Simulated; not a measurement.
A Ti₂Co cell: a crystal with Co and Ti atoms exchanged, relaxed.

```
CELL_PARAMETERS angstrom
7.14452 -0.45032 0.22622
0.45032 -7.13551 -0.01602
-0.22622 -0.01602 -6.73473
ATOMIC_POSITIONS crystal
Ti 0.56296 0.92623 0.82733
Ti 0.06122 0.42902 0.88342
Ti 0.11626 0.85736 0.41932
Co 0.69304 0.35854 0.42656
Ti 0.59806 0.14863 0.17499
Co 0.07854 0.64295 0.14306
Ti 0.16712 0.06175 0.77661
Ti 0.66126 0.60707 0.60465
Co 0.38616 0.25669 0.93193
Ti 0.93895 0.79925 0.82032
Co 0.99197 0.18347 0.49006
Ti 0.39559 0.52064 0.25611
Ti 0.33141 0.86299 0.09684
Co 0.87053 0.35888 0.14495
Ti 0.73226 0.98056 0.50150
Ti 0.41074 0.26187 0.57223
Co 0.92869 0.99892 0.10832
Co 0.58867 0.54484 0.94381
Co 0.44031 0.89649 0.45007
Ti 0.03485 0.49971 0.47256
Ti 0.18421 0.21212 0.21545
Ti 0.74179 0.71874 0.18952
Ti 0.76768 0.23222 0.81195
Ti 0.31120 0.64326 0.75530
```

All numbers below come from DFT PBEsol, scalar-relativistic, plane waves, PAW.

Cutoff 420 eV; k points 4×4×4 on the computed 24-atom cell (Γ-centred); Gaussian smearing, width 0.10 eV; collinear spin from starting moments 0 0 0 1.11 0 1.11 0 0 1.11 0 1.11 0 0 1.11 0 0 1.11 1.11 1.11 0 0 0 0 0 μB.

Question: Describe its local order.

Answer: Counting as bonded all pairs within 1.3 times the summed covalent radii:

| atom → neighbour | mean count | mean length (Å) | spread (Å) |
| --- | --- | --- | --- |
| Co → Co | 2.25 | 2.60 | 0.17 |
| Co → Ti | 9.75 | 2.75 | 0.37 |
| Ti → Co | 4.88 | 2.75 | 0.37 |
| Ti → Ti | 11.38 | 3.12 | 0.43 |

Angles between all pairs of such bonds at an atom (mean ± spread): 97 ± 34° at Co, 95 ± 35° at Ti.

Question: Does it have a gap?

Answer: It has no gap on the mesh. It lies 0.16 eV/atom below the elements' standard states (static lattices, no corrections for gases). One magnetic start was tried.

The final mesh leaves forces up to 0.15 eV/Å and stresses up to 0.5 GPa: the relaxation ran on a coarser mesh, so the cell's shape, its bonds and its energy belong partly to that mesh.

The relaxation stopped before its thresholds.

Cost: 2 runs of about 64 core-minutes in all (earlier runs that led there not counted), on AMD EPYC 9R45 (Zen 5) (shared hosts).